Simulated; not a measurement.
A 6-atom cell of MgF2 (Pnnm) from a materials database: a relaxation of cell and atoms in a PAW code (PBE). The input holds the cell as the database lists it.

```yaml
crystal:
  lattice:
    - [4.643975, 0.0, 0.0]
    - [0.0, 4.734953, 0.0]
    - [0.0, 0.0, 3.09233]
  atoms:
    - { symbol: Mg, position: [0.5, 0.5, 0.5] }
    - { symbol: Mg, position: [0.0, 0.0, 0.0] }
    - { symbol: F, position: [0.785832, 0.179816, 0.5] }
    - { symbol: F, position: [0.214168, 0.820184, 0.5] }
    - { symbol: F, position: [0.285832, 0.320184, 0.0] }
    - { symbol: F, position: [0.714168, 0.679816, 0.0] }
kpoints:
  mp_grid: { grid: [6, 6, 8] }
hamiltonian:
  xc: pbe
scf:
  occupations: { method: fermi_dirac, width: 0.02 }
relax:
  f_tol: 0.005
  cell: {}
```

The trajectory has 8 recorded frames, each with positions in Å and forces in eV/Å. Some frames, the last among them, repeat a geometry solved again on a basis re-selected at its cell; pressure is positive in compression.

Step 1: energy 0.0 meV/atom from step 1, largest force component 0.072 eV/Å, pressure -0.03 GPa
```xyz
6
Lattice="4.6440 0.0000 0.0000 0.0000 4.7350 0.0000 0.0000 0.0000 3.0923" Properties=species:S:1:pos:R:3:forces:R:3 pbc="T T T"
Mg    2.3220    2.3675    1.5462    0.0000    0.0000    0.0000
Mg    0.0000    0.0000    0.0000    0.0000    0.0000    0.0000
F     3.6494    0.8514    1.5462    0.0721    0.0231    0.0000
F     0.9946    3.8835    1.5462   -0.0721   -0.0231    0.0000
F     1.3274    1.5161    0.0000    0.0721   -0.0231    0.0000
F     3.3166    3.2189    0.0000   -0.0721    0.0231    0.0000
```

Step 2: energy -0.7 meV/atom from step 1, largest force component 0.053 eV/Å, pressure -0.06 GPa
```xyz
6
Lattice="4.6538 0.0000 0.0000 0.0000 4.7283 0.0000 0.0000 0.0000 3.0945" Properties=species:S:1:pos:R:3:forces:R:3 pbc="T T T"
Mg    2.3269    2.3641    1.5472    0.0000    0.0000    0.0000
Mg    0.0000    0.0000    0.0000    0.0000    0.0000    0.0000
F     3.6706    0.8614    1.5472    0.0529    0.0254    0.0000
F     0.9832    3.8668    1.5472   -0.0529   -0.0254    0.0000
F     1.3437    1.5027    0.0000    0.0529   -0.0254    0.0000
F     3.3101    3.2256    0.0000   -0.0529    0.0254    0.0000
```

Q: Estimate where the relaxation ends.

A:
Step 3: energy -1.4 meV/atom from step 1, largest force component 0.015 eV/Å, pressure +0.30 GPa
```xyz
6
Lattice="4.6139 0.0000 0.0000 0.0000 4.7716 0.0000 0.0000 0.0000 3.0897" Properties=species:S:1:pos:R:3:forces:R:3 pbc="T T T"
Mg    2.3070    2.3858    1.5449    0.0000    0.0000    0.0000
Mg    0.0000    0.0000    0.0000    0.0000    0.0000    0.0000
F     3.7023    0.9338    1.5449   -0.0012   -0.0149    0.0000
F     0.9116    3.8378    1.5449    0.0012    0.0149    0.0000
F     1.3954    1.4520    0.0000   -0.0012    0.0149    0.0000
F     3.2186    3.3196    0.0000    0.0012   -0.0149    0.0000
```

Step 4: energy -2.2 meV/atom from step 1, largest force component 0.001 eV/Å, pressure -0.14 GPa
```xyz
6
Lattice="4.6961 0.0000 0.0000 0.0000 4.7071 0.0000 0.0000 0.0000 3.0918" Properties=species:S:1:pos:R:3:forces:R:3 pbc="T T T"
Mg    2.3480    2.3536    1.5459    0.0000    0.0000    0.0000
Mg    0.0000    0.0000    0.0000    0.0000    0.0000    0.0000
F     3.7735    0.9244    1.5459   -0.0004   -0.0009    0.0000
F     0.9225    3.7827    1.5459    0.0004    0.0009    0.0000
F     1.4255    1.4291    0.0000   -0.0004    0.0009    0.0000
F     3.2706    3.2780    0.0000    0.0004   -0.0009    0.0000
```

Step 5: energy -2.3 meV/atom from step 1, largest force component 0.001 eV/Å, pressure 0.00 GPa
```xyz
6
Lattice="4.6887 0.0000 0.0000 0.0000 4.7057 0.0000 0.0000 0.0000 3.0929" Properties=species:S:1:pos:R:3:forces:R:3 pbc="T T T"
Mg    2.3443    2.3528    1.5465    0.0000    0.0000    0.0000
Mg    0.0000    0.0000    0.0000    0.0000    0.0000    0.0000
F     3.7662    0.9227    1.5465   -0.0006    0.0003    0.0000
F     0.9225    3.7830    1.5465    0.0006   -0.0003    0.0000
F     1.4218    1.4301    0.0000   -0.0006   -0.0003    0.0000
F     3.2669    3.2756    0.0000    0.0006    0.0003    0.0000
```

Step 6: energy -2.5 meV/atom from step 1, largest force component 0.001 eV/Å, pressure +0.04 GPa
```xyz
6
Lattice="4.6887 0.0000 0.0000 0.0000 4.7057 0.0000 0.0000 0.0000 3.0929" Properties=species:S:1:pos:R:3:forces:R:3 pbc="T T T"
Mg    2.3443    2.3528    1.5465    0.0000    0.0000    0.0000
Mg    0.0000    0.0000    0.0000    0.0000    0.0000    0.0000
F     3.7662    0.9227    1.5465   -0.0006    0.0003    0.0000
F     0.9225    3.7830    1.5465    0.0006   -0.0003    0.0000
F     1.4218    1.4301    0.0000   -0.0006   -0.0003    0.0000
F     3.2669    3.2756    0.0000    0.0006    0.0003    0.0000
```

Step 7: energy -2.4 meV/atom from step 1, largest force component 0.000 eV/Å, pressure 0.00 GPa
```xyz
6
Lattice="4.6959 0.0000 0.0000 0.0000 4.7005 0.0000 0.0000 0.0000 3.0929" Properties=species:S:1:pos:R:3:forces:R:3 pbc="T T T"
Mg    2.3480    2.3502    1.5465    0.0000    0.0000    0.0000
Mg    0.0000    0.0000    0.0000    0.0000    0.0000    0.0000
F     3.7729    0.9226    1.5465   -0.0001    0.0003    0.0000
F     0.9230    3.7778    1.5465    0.0001   -0.0003    0.0000
F     1.4249    1.4276    0.0000   -0.0001   -0.0003    0.0000
F     3.2710    3.2729    0.0000    0.0001    0.0003    0.0000
```

Step 8: energy -2.5 meV/atom from step 1, largest force component 0.000 eV/Å, pressure 0.00 GPa
```xyz
6
Lattice="4.6959 0.0000 0.0000 0.0000 4.7005 0.0000 0.0000 0.0000 3.0929" Properties=species:S:1:pos:R:3:forces:R:3 pbc="T T T"
Mg    2.3480    2.3502    1.5465    0.0000    0.0000    0.0000
Mg    0.0000    0.0000    0.0000    0.0000    0.0000    0.0000
F     3.7729    0.9226    1.5465   -0.0001    0.0003    0.0000
F     0.9230    3.7778    1.5465    0.0001   -0.0003    0.0000
F     1.4249    1.4276    0.0000   -0.0001   -0.0003    0.0000
F     3.2710    3.2729    0.0000    0.0001    0.0003    0.0000
```

In 6 steps the volume changed by +0.4 %; between the first SCF and the last, each on a basis chosen for its cell, the energy fell by 2.5 meV an atom. Final cell: the symmetry is P4_2/mnm (No. 136, tetragonal); a = 4.698 Å, c = 3.093 Å in the conventional setting, 11.38 Å³ an atom. Mg has 6 F at 2.02 Å; F has 3 Mg at 2.02 Å.

Command: `dft run input.yaml --threads 4 --pin off --max-ram 5529MiB --backend cpu --events-out ev --progress --plain --runs-dir out`.

Q: It took 11 s on 4 threads of Arm Neoverse V2 (shared host). What peak of host memory did it reach?

A: About 0.43 GiB.

(Simulation; spin polarisation is off.)
